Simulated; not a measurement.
Write the native input for the program that does the following.

```yaml
Task: single point
Functional: PBE
Potentials_or_basis: all-electron LAPW, scalar-relativistic
Cutoff: 210 eV (chosen from the basis error)
Basis_error_allowed: 0.002 eV/atom
k_mesh: 8 × 8 × 8
Occupations: gaussian, width 0.02 eV
Spin: no spin polarisation
```

CsTiS2:

```xyz
4
Lattice="1.8651 1.0768 7.9648 -1.8651 1.0768 7.9648 0.0000 -2.1536 7.9648" Properties=species:S:1:pos:R:3 pbc="T T T"
Cs    0.0000    0.0000   19.9078
Ti    0.0000    0.0000    0.0592
S     0.0000    0.0000    9.3624
S     0.0000    0.0000   14.6362
```

The cell comes from a database or a generator and needn't be the stable form of this composition.

One way to write it, as run:

input.yaml

```yaml
crystal:
  lattice:
    - [1.8650761316, 1.0768022066, 7.964775]
    - [-1.8650761316, 1.0768022066, 7.964775]
    - [0.0, -2.1536044133, 7.964775]
  atoms:
    - { symbol: Cs, position: [0.83316, 0.83316, 0.83316] }
    - { symbol: Ti, position: [0.00247867, 0.00247867, 0.00247867] }
    - { symbol: S, position: [0.39182367, 0.39182367, 0.39182367] }
    - { symbol: S, position: [0.61253733, 0.61253733, 0.61253733] }
kpoints:
  mp_grid: { grid: [8, 8, 8] }
scf:
  occupations: { method: gaussian, width: 0.02 }
hamiltonian:
  xc: pbe
  pseudopotentials: { kind: all_electron, lapw: { basis_error: 0.002 } }
output:
  forces: true
  stress: true
  eigenvalues: true
```

Potentials or basis: all-electron LAPW, scalar-relativistic.

Run with:

```bash
$ dft run input.yaml --threads 2 --pin off --max-ram 6144MiB --backend cpu --events-out ev --progress --plain --runs-dir out
```

It gave:

| Property | Result |
| --- | --- |
| Pressure | -1.0 GPa |
| Largest force | 0.060 eV/Å |
| Band gap on the k mesh | none (metal or under the smearing width) |

Wall time 50 s on 2 threads of Arm Neoverse V2, with other jobs on the host, peak memory 0.51 GiB.
